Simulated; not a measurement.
Set up this calculation, as the native input.

| Quantity | Value |
| --- | --- |
| Task | single point |
| Functional | PBE0 |
| Potentials or basis | built-in PAW |
| Cutoff | 420 eV (not typed: the program's choice for these potentials) |
| k mesh | 4 × 4 × 3 |
| Occupations | fermi-dirac, width 0.05 eV |
| Spin | non-collinear spin, ferromagnetic start, spin-orbit coupling |
| Starting moments | [[0.0, 0.0, 0.6], [0.0, 0.0, 4.0]] μB |

The system is MnIr.

```
CELL_PARAMETERS angstrom
2.72590 0.00000 0.00000
0.00000 2.72590 0.00000
0.00000 0.00000 3.64300
ATOMIC_POSITIONS crystal
Ir 0.00000 0.00000 0.00000
Mn 0.50000 0.50000 0.50000
```

One way to write it, as run:

input

```
crystal:
  lattice:
    - [2.7258966415, 0.0, 0.0]
    - [0.0, 2.7258966415, 0.0]
    - [0.0, 0.0, 3.643]
  atoms:
    - { symbol: Ir, position: [0.0, 0.0, 0.0], spin: 0.6, spin_axis: [0.0, 0.0, 0.6] }
    - { symbol: Mn, position: [0.5, 0.5, 0.5], spin: 4.0, spin_axis: [0.0, 0.0, 4.0] }
hamiltonian:
  xc: pbe0
  pseudopotentials: { kind: paw_fr }
magnetization:
  noncollinear: true
  spin_orbit: true
kpoints:
  mp_grid: { grid: [4, 4, 3] }
scf:
  occupations: { method: fermi_dirac, width: 0.05 }
output:
  forces: true
  stress: true
  eigenvalues: true
  write_density: true
  write_potential: true
  elf: true
  volumetric_format: npy
```

It gave:

```json
{
  "Pressure": "11.6 GPa",
  "Band gap on the k mesh": "none (metal or under the smearing width)"
}
```

Caveat: the k mesh is coarse (spacing up to 0.58 Å⁻¹), so the values aren't converged, least of all with exact exchange; moments are unreliable in this version under spin-orbit coupling with a hybrid or U, so they aren't listed; the magnetic or orbital state may not be the lowest; the PAW data sets come from PBE, with cores solved anew for the run's functional, which leaves a small shift of forces and pressure; the thresholds are loose for stress.

Run time: 49 s on 1 × NVIDIA H100 80GB HBM3 with 2 threads of AMD EPYC 7R13 Processor (Zen 3), with other jobs on the host, peak memory 1.6 GiB.
